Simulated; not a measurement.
The system is CdI2.

```
CELL_PARAMETERS angstrom
4.24400 0.00000 0.00000
-2.12200 3.67541 0.00000
0.00000 0.00000 6.85900
ATOMIC_POSITIONS crystal
I 0.66667 0.33333 0.75080
I 0.33333 0.66667 0.24920
Cd 0.00000 0.00000 0.00000
```

Base run:

| Property | Result |
| --- | --- |
| Program | unnamed code |
| Functional | PBE |
| Potentials or basis | built-in PAW |
| Cutoff | 420 eV (not typed: the program's choice for these potentials) |
| k mesh | 7 × 7 × 4 |
| Occupations | gaussian, width 0.05 eV |
| Spin | no spin polarisation |

Its results: band gap on the k mesh 2.42 eV, indirect (least direct gap 2.63 eV); pressure 1.9 GPa; largest force 0.122 eV/Å.

Problem. The run is repeated on the same cell with these changes: occupations from gaussian, width 0.05 eV to fermi-dirac, width 0.1 eV; dispersion from none to D4. What comes out?

Solution. Band gap on the k mesh 2.42 eV, indirect (least direct gap 2.63 eV); pressure 0.2 GPa; largest force 0.119 eV/Å.

Caveats: spin-orbit coupling is left out, which moves the levels of the heavy elements; odd divisions of the mesh miss points on the zone boundary, where band edges often lie, so the gap on the mesh can be too wide (some runs); this functional lacks dispersion, which binds the layers, so the pressure and a relaxed spacing across them are unreliable (some runs).

Wall time of the runs with 3 atoms in the input: PBE single point, 1.5 s; PBE+D4 band structure, 3.8 s. They ran on 2 threads of Intel Xeon 6975P-C (Granite Rapids). Launch command: `dft run input.yaml --threads 2 --pin off --max-ram 5632MiB --backend cpu --events-out ev --progress --plain --runs-dir out`. Each time covers all that its run computed. The hosts were shared with other jobs. The program was a development build.
